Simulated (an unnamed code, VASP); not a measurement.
## InAs: VASP beside the unnamed code

Contents of INCAR:

```
SYSTEM = InAs
PREC = Accurate
ENCUT = 630
EDIFF = 1E-7
ISMEAR = -1
SIGMA = 0.05
LREAL = .FALSE.
LASPH = .TRUE.
NELM = 60
ALGO = Normal
ISIF = 3
LWAVE = .FALSE.
LCHARG = .FALSE.
GGA = PE
IBRION = 2
NSW = 40
EDIFFG = -0.01
```

KPOINTS

```
Automatic mesh
0
G
  7 7 4
  0 0 0
```

File POSCAR:

```
InAs
1.0
    4.3113997005      0.0000000000      0.0000000000
   -2.1556998503      3.7337816665      0.0000000000
    0.0000000000      0.0000000000      7.0887855800
In As
2 2
Direct
    0.3333333333      0.6666666667      0.0005881400
    0.6666666667      0.3333333333      0.5005881400
    0.3333333333      0.6666666667      0.3749118600
    0.6666666667      0.3333333333      0.8749118600
```

Contents of input.yaml:

```yaml
crystal:
  lattice:
    - [4.3113997005, 0.0, 0.0]
    - [-2.1556998503, 3.7337816665, 0.0]
    - [0.0, 0.0, 7.08878558]
  atoms:
    - { symbol: In, position: [0.3333333333, 0.6666666667, 0.00058814] }
    - { symbol: In, position: [0.6666666667, 0.3333333333, 0.50058814] }
    - { symbol: As, position: [0.3333333333, 0.6666666667, 0.37491186] }
    - { symbol: As, position: [0.6666666667, 0.3333333333, 0.87491186] }
hamiltonian:
  xc: pbe
  pseudopotentials: { kind: paw }
kpoints:
  mp_grid: { grid: [7, 7, 4] }
scf:
  occupations: { method: fermi_dirac, width: 0.05 }
output:
  forces: true
  stress: true
  write_density: true
  write_potential: true
  elf: true
  volumetric_format: npy
relax:
  f_tol: 0.01
  max_steps: 40
  cell: { stress_tol: 0.05 }
```

Measurements of this composition are mostly on another form, of space group No. 216.

Alike in both runs: task relaxation of cell and atoms; functional PBE; k mesh 7 × 7 × 4; occupations fermi-dirac, width 0.05 eV; no spin polarisation.

|  | VASP | unnamed code |
| --- | --- | --- |
| version | VASP 6.6.1 | unnamed code |
| potentials or method | VASP PAW PBE potentials, release 64 (In_d_GW, As_GW) | unnamed-code PAW |
| plane-wave cutoff (eV) | 630 | 420 |
| valence electrons in the cell | 36 | 56 |

VASP gave:

| Quantity | Value |
| --- | --- |
| gap on the k mesh at the Fermi level, each at its own relaxed structure (eV) | none |
| relaxed volume (Å³/atom) | 29.58 |
| relaxed cell length with the largest relative difference (Å) | 4.365 |
| energy change over the relaxation (meV/atom) | -6 |

Q: Estimate the unnamed code's values.

A: gap on the k mesh at the Fermi level, each at its own relaxed structure (eV): none; relaxed volume (Å³/atom): 29.61; relaxed cell length with the largest relative difference (Å): 4.366; energy change over the relaxation (meV/atom): -6.

A gap of «none» marks a metal or a gap that the smearing closes. The two sets of potentials don't hold the same shells in valence.

Caveats: this crystal is a semiconductor, whose small gap the functional closes, so the metal is an error of the method; the plane-wave basis is chosen anew once the cell has moved, so the energies of steps on either side of that aren't comparable (unnamed code).

Cost of the runs:

|  | VASP | unnamed code |
| --- | --- | --- |
| wall time | not given | 34 s |
| run on | 1 core | 2 threads |
| processor | Intel Xeon 6975P-C (Granite Rapids) | Intel Xeon at 2.5 GHz (Skylake/Cascade Lake) |
| launch command | `mpirun -np 1 vasp_std > vasp.out` | `dft run input.yaml --threads 2 --pin off --max-ram 5632MiB --backend cpu --events-out ev --progress --plain --runs-dir out` |

Each run was timed once on a host shared with other jobs, which can slow it. The unnamed code's time covers its whole relaxation, of 5 steps. The unnamed code was a development build.
